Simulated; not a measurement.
# BaH₄Br₂O₂: field gradients at two levels of theory

Cell: a computed structure from the Materials Project (it need not be an observed phase), atoms as given.

Space group C2/c (No. 15); a = 10.5792, b = 7.2684, c = 8.4920 Å, β = 113.62°.

| site | Wyckoff | site symmetry | x | y | z |
| --- | --- | --- | --- | --- | --- |
| Ba | 4e | 2 | 0.5000 | 0.6009 | 0.2500 |
| H3 | 8f | 1 | 0.4101 | 0.1841 | 0.0453 |
| H7 | 8f | 1 | 0.5714 | 0.1860 | 0.1280 |
| Br | 8f | 1 | 0.2840 | 0.9729 | 0.1511 |
| O | 8f | 1 | 0.4907 | 0.2608 | 0.0573 |

One atom of each set is listed; the run and its k-mesh use a cell of 18 atoms with edges of 6.42, 6.42, 8.49 Å.

First run. The numbers come from a DFT calculation (PBE, plane waves and PAW, scalar-relativistic, 420 eV cutoff, Γ-centred 4×4×3 k-points, Fermi–Dirac smearing 0.02 eV).

```json
{"site": "Ba", "V_zz (10²¹ V/m²)": "8.12", "η": "0.65"}
{"site": "H3", "V_zz (10²¹ V/m²)": "3.49", "η": "0.11"}
{"site": "H7", "V_zz (10²¹ V/m²)": "3.55", "η": "0.11"}
{"site": "Br", "V_zz (10²¹ V/m²)": "-1.24", "η": "0.23"}
{"site": "O", "V_zz (10²¹ V/m²)": "-13.49", "η": "0.82"}
```

Second run. The same atoms and settings, except that the functional is r2SCAN and the cutoff is 500 eV.

Problem. What does the second run give?

Solution. 

```json
{"site": "Ba", "V_zz": "8.22", "η": "0.66", "change of V_zz": "+0.10"}
{"site": "H3", "V_zz": "3.40", "η": "0.12", "change of V_zz": "-0.09"}
{"site": "H7", "V_zz": "3.47", "η": "0.11", "change of V_zz": "-0.08"}
{"site": "Br", "V_zz": "-0.97", "η": "0.58", "change of V_zz": "+0.27"}
{"site": "O", "V_zz": "-13.93", "η": "0.81", "change of V_zz": "-0.44"}
```

The largest change of V_zz is on O, from -13.49 to -13.93. In per cent, |V_zz| changes by +1 on Ba, -2 on H, -22 on Br, +3 on O (all sites that start above 0.5). Where |V_zz| stays above 0.1, η moves most on Br, from 0.23 to 0.58.

Without spin–orbit coupling (the program notes it for Ba) the gradients can shift by some per cent, and by up to a factor of two, as the program warns. The lattice is static: at room temperature water may turn and average the couplings of its hydrogen.
For the second run: The largest force is 0.6 eV/Å, so the atoms aren't at the calculated equilibrium and relaxing them would move these values.

Cost: of two timed runs behind this (inputs of 18 atoms), the shorter took 30 s of wall time and the longer 60 s, on one thread of Arm Neoverse V1. Launch command: `dft run input.yaml --threads 1 --pin off --max-ram 2560MiB --backend cpu --events-out ev --progress --plain --runs-dir out`. The hosts were shared with other jobs. The program was a development build.
